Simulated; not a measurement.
# LaP under changes of volume

One of the cells (27.339 Å³/atom); the others are scaled copies at fixed shape and fractional positions:

```
La P
1.0
     0.00000    3.01250    3.01250
     3.01250    0.00000    3.01250
     3.01250    3.01250    0.00000
La P
1 1
Direct
  0.00000 0.00000 0.00000
  0.50000 0.50000 0.50000
```

- Program: an electronic-structure code
- Functional: PBEsol
- Potentials or basis: all-electron LAPW, scalar-relativistic
- Cutoff: 164 eV (chosen from the basis error)
- Basis error allowed: 0.0005 eV/atom
- k mesh: 8 × 8 × 8
- Occupations: fermi-dirac, width 0.05 eV
- Spin: no spin polarisation

| volume (Å³/atom) | energy over the lowest point (meV/atom) | pressure (GPa) |
| --- | --- | --- |
| 25.699 | ? | ? |
| 26.245 | 2.09 | 1.4 |
| 26.792 | 0.00 | -0.2 |
| 27.339 | 3.17 | -1.7 |
| 27.886 | 11.15 | -3.0 |
| 28.432 | 23.51 | -4.2 |
| 28.979 | 39.84 | -5.3 |

Problem. What does the run at 25.699 Å³/atom give?

Solution. Energy over the lowest point 9.98 meV/atom; pressure 3.2 GPa.

Worked out: A Birch-Murnaghan fit of order 3 (a polynomial in V^(-2/3)) to the other rows has its minimum at 26.73 Å³/atom with B0 = V·E''(V) = 76 GPa and B' = 3.6. It gives 9.97 meV/atom at 25.699 Å³/atom, against the run's 9.98, and -dE/dV = 3.2 GPa, against 3.2.

Energies are extrapolated to zero smearing.

Timing: 7 timed runs behind this (PBEsol single point; inputs of 2 atoms) took 3.4 to 3.5 s of wall time each (median 3.5 s), on 2 threads of Arm Neoverse V1. Launch command: `dft run input.yaml --threads 2 --pin off --max-ram 6144MiB --backend cpu --events-out ev --progress --plain --runs-dir out`. The hosts were shared with other jobs. The program was a development build.
